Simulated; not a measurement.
# GdBi: one input, then a changed one

The cell is the one relaxed in the Materials Project (mp-614481), not relaxed further here; entries there can be hypothetical. The listed cell was then made from it by scaling, straining or moving an atom.

First run: DFT, r2SCAN, all-electron PAW with datasets made for the crystal, scalar-relativistic.

Command: `dft run input.yaml --threads 1 --pin off --max-ram 3072MiB --backend cpu --events-out ev --progress --plain --runs-dir out` The run took about 83 s on 1 thread of a shared machine.

```yaml
crystal:
  lattice:
    - [0.0, 3.178296791, 3.2260902311]
    - [3.178296791, 0.0, 3.2260902311]
    - [3.178296791, 3.178296791, 0.0]
  atoms:
    - { symbol: Gd, position: [0.0, 0.0, 0.0], spin: 7.0 }
    - { symbol: Bi, position: [0.5, 0.5, 0.5] }
magnetization:
  spin_polarized: true
kpoints:
  mp_grid: { grid: [11, 11, 11] }
scf:
  occupations: { method: fermi_dirac, width: 0.08 }
hamiltonian:
  xc: r2scan
  pseudopotentials: { kind: all_electron, datasets: crystal }
output:
  forces: true
  stress: true
  eigenvalues: true
  efg: { contact_densities: true }
```

Result: converged; pressure -0.16 GPa; moment 7.00 μB; 17 SCF iterations.

Where the f shell is localised, expect the real compound to differ from this run without U.

Spin–orbit coupling is left out, though it moves levels of the heavy atoms by tenths of an eV or more.

A second run of a changed input logged this at its end:

```
Error: inconsistent input (scf.n_extra_bands): n_bands = 17 cannot host the net starting moment |Σ_I m_I| = 7.0000 μB: with N_el = 33 the majority spin channel must hold (N_el + |M|)/2 = 20.0000 electrons at no more than one per band — at least 20 bands (17 bands cap the reachable moment at 2·n_bands − N_el = 1.0000 μB); raise scf.n_extra_bands until at least 20 bands are solved (omitted, it auto-derives to 26)
```

Task: What was wrong with the input?

Result: Too few bands, by this change (others could give a like log):
```diff
@@ -12,5 +12,7 @@
   mp_grid: { grid: [11, 11, 11] }
 scf:
-  occupations: { method: fermi_dirac, width: 0.08 }
+  occupations: { method: fermi_dirac, width: 0.3 }
+  n_extra_bands: 0
+  max_iter: 100
 hamiltonian:
   xc: r2scan
```
